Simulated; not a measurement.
VAu4:

```
CELL_PARAMETERS angstrom
-3.24553 3.24553 2.01503
3.24553 -3.24553 2.01503
3.24553 3.24553 -2.01503
ATOMIC_POSITIONS crystal
Au 0.20474 0.60342 0.80816
Au 0.79526 0.39658 0.19184
Au 0.60342 0.79526 0.39867
Au 0.39658 0.20474 0.60133
V 0.00000 0.00000 0.00000
```

The cell is a database's computed one.

Base run:

| Item | Value |
| --- | --- |
| Program | unnamed code |
| Functional | PBE |
| Potentials or basis | built-in PAW |
| Cutoff | 420 eV (not typed: the program's choice for these potentials) |
| k mesh | 6 × 6 × 6 |
| Occupations | fermi-dirac, width 0.05 eV |
| Spin | collinear spin, ferromagnetic start |
| Starting moments | [0.0, 0.0, 0.0, 0.0, 2.0] μB |

Its results: band gap on the k mesh none (metal or under the smearing width); pressure 1.6 GPa; net moment 1.85 μB per cell; site moments Au -0.00; V +1.78 μB; largest force 0.078 eV/Å.

**Question.** The run is repeated on the same cell with these changes: functional from PBE to PBEsol. What comes out?

**Answer.** Band gap on the k mesh none (metal or under the smearing width); pressure -6.5 GPa; net moment 1.81 μB per cell; site moments Au -0.00; V +1.73 μB; largest force 0.088 eV/Å.

PBEsol binds more tightly than PBE, so the same cell stands under less pressure.

Caveats: the PAW data sets come from PBE, with cores solved anew for the run's functional, which leaves a small shift of forces and pressure (some runs).

Wall times with 5 atoms in the input: PBEsol single point, 16 s; PBE single point, 20 s. They ran on 2 threads of Arm Neoverse V1. Launch command: `dft run input.yaml --threads 2 --pin off --max-ram 5632MiB --backend cpu --events-out ev --progress --plain --runs-dir out`. Each time covers all that its run computed. The hosts were shared, and the program was a development build.
